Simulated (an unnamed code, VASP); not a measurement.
V2N3 in VASP and in the unnamed code

INCAR

```
PREC     = Accurate       # precision mode
ENCUT    = 520            # plane-wave cutoff, eV
EDIFF    = 1E-6           # SCF threshold, eV
ISMEAR   = 0              # smearing method
SIGMA    = 0.15           # smearing width, eV
LREAL    = False          # projectors in reciprocal space
LASPH    = True           # aspherical terms in the spheres
NELM     = 100            # most SCF steps
ALGO     = Normal         # electronic algorithm
ISIF     = 2              # what is computed and relaxed
LWAVE    = False          # write WAVECAR
LCHARG   = False          # write CHGCAR
GGA      = PS             # functional
NBANDS   = 28             # bands
```

Contents of KPOINTS:

```
Automatic mesh
0
Gamma
  18 18 8
```

POSCAR

```
V2N3
1.0
    2.7797869938      0.0000000000      0.0000000000
   -1.3898934969      2.4073661537      0.0000000000
    0.0000000000      0.0000000000      6.1963538749
V N
2 3
Direct
    0.6666666667      0.3333333333      0.3021155180
    0.3333333333      0.6666666667      0.6978844820
    0.0000000000      0.0000000000      0.5020173154
    0.0000000000      0.0000000000      0.1094572269
    0.0000000000      0.0000000000      0.8945774039
```

Input for the unnamed code:

```yaml
crystal:
  lattice:
    - [2.7797869938, 0.0, 0.0]
    - [-1.3898934969, 2.4073661537, 0.0]
    - [0.0, 0.0, 6.1963538749]
  atoms:
    - { symbol: V, position: [0.6666666667, 0.3333333333, 0.302115518] }
    - { symbol: V, position: [0.3333333333, 0.6666666667, 0.697884482] }
    - { symbol: "N", position: [0.0, 0.0, 0.5020173154] }
    - { symbol: "N", position: [0.0, 0.0, 0.1094572269] }
    - { symbol: "N", position: [0.0, 0.0, 0.8945774039] }
basis:
  ecutwfc: 420
kpoints:
  mp_grid: { grid: [18, 18, 8] }
hamiltonian:
  xc: pbesol
scf:
  occupations: { method: gaussian, width: 0.15 }
output:
  forces: true
  stress: true
  eigenvalues: true
```

Change from the starting cell: all N atoms moved +0.013 Å, as atom 3 along Cartesian [0 0 1].

Alike in both runs: task single point; functional PBEsol; k mesh 18 × 18 × 8; occupations gaussian, width 0.15 eV; no spin polarisation.

|  | VASP | unnamed code |
| --- | --- | --- |
| version | VASP 6.6.1 | unnamed code |
| potentials or method | VASP PAW PBE potentials, release 64 (V_sv, N) | scalar-relativistic, plane waves, PAW |
| plane-wave cutoff (eV) | 520 | 420 |
| valence electrons in the cell | 41 | 41 |

|  | VASP | unnamed code | unnamed code less VASP |
| --- | --- | --- | --- |
| gap on the k mesh at the Fermi level (eV) | none | none | - |
| pressure (GPa) | 0.9 | 0.1 | -0.83 |
| largest component of the traceless stress (GPa) | 0.33 | 0.12 | -0.217 |
| rms of the force components (eV/Å) | 0.169 | 0.166 | -0.0032 |

Atom by atom the forces differ by 0.025 eV/Å (rms over components). A gap of «none» marks a metal or a gap that the smearing closes. The functional is the same, so the differences come from potentials, cutoffs and numerics.

Caveats: the PAW data sets were made with another functional, which shifts forces and pressure a little (VASP); the run has no spin polarisation.

Time and hardware:

|  | VASP | unnamed code |
| --- | --- | --- |
| wall time | not given | 18 s |
| run on | 1 core | 1 thread |
| processor | Intel Xeon 6975P-C (Granite Rapids) | virtual AMD Turin (Zen 5) |
| launch command | `mpirun -np 1 vasp_std > vasp.out` | `dft run input.yaml --threads 1 --pin off --max-ram 2560MiB --backend cpu --events-out ev --progress --plain --runs-dir out` |

Each time is that of a single run on a host shared with other jobs, which can slow it. A time includes anything else that the run computed. The unnamed code was a development build.
